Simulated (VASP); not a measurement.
**SrCo2As2 in VASP: convergence with SIGMA**

SrCo2As2:

```xyz
5
Lattice="-1.9908 1.9908 5.7244 1.9908 -1.9908 5.7244 1.9908 1.9908 -5.7244" Properties=species:S:1:pos:R:3 pbc="T T T"
Sr    0.0000    0.0000    0.0000
As    0.0000    0.0000    7.4262
As    0.0000    0.0000    4.0226
Co    1.9908    0.0000    2.8622
Co    0.0000    1.9908    2.8622
```

The cell is a database's computed one.

- Program: VASP 6.6.1
- Task: single point
- Functional: PBE
- Potentials or basis: VASP PAW PBE potentials, release 64 (Sr_sv, As, Co)
- Cutoff: 520 eV
- k mesh: 9 × 9 × 9
- Occupations: methfessel-paxton, width 0.3 eV
- Spin: collinear spin, ferromagnetic start
- Starting moments: [0.0, 0.0, 0.0, 2.0, 2.0] μB

These are the settings of the first run; the series varies SIGMA, with any setting tied to it.

Hardware: 1 thread of Intel(R) Xeon(R) 6975P-C (Granite Rapids), on a shared host.

```tsv
SIGMA	energy less the tightest run, at zero smearing (meV/atom)	largest force (eV/Å)	largest site moment (μB)	SCF cycles	CPU time (s)	peak memory (GiB)
0.3 eV	-0.69	0.555	0.58	17	370	0.6
0.2 eV	-0.28	0.557	0.56	17	470	0.6
0.15 eV	-0.10	0.559	0.56	17	400	0.59
0.1 eV	0.00	0.562	0.56	16	370	0.6
0.05 eV	0.02	0.570	0.56	16	400	0.59
0.02 eV	0.00	0.569	0.57	16	390	0.59
0.01 eV	0.00	0.569	0.57	16	390	0.59
```

Against the tightest run, the energy stays within 1 meV/atom from 0.3 eV on; the largest force stays within 0.005 eV/Å from 0.05 eV on; the largest site moment stays within 0.02 μB from 0.3 eV on. Narrower smearing needs a denser k mesh, so at a fixed mesh the narrowest width isn't the most accurate. The tightest run that finished is the yardstick and may itself not be fully converged.
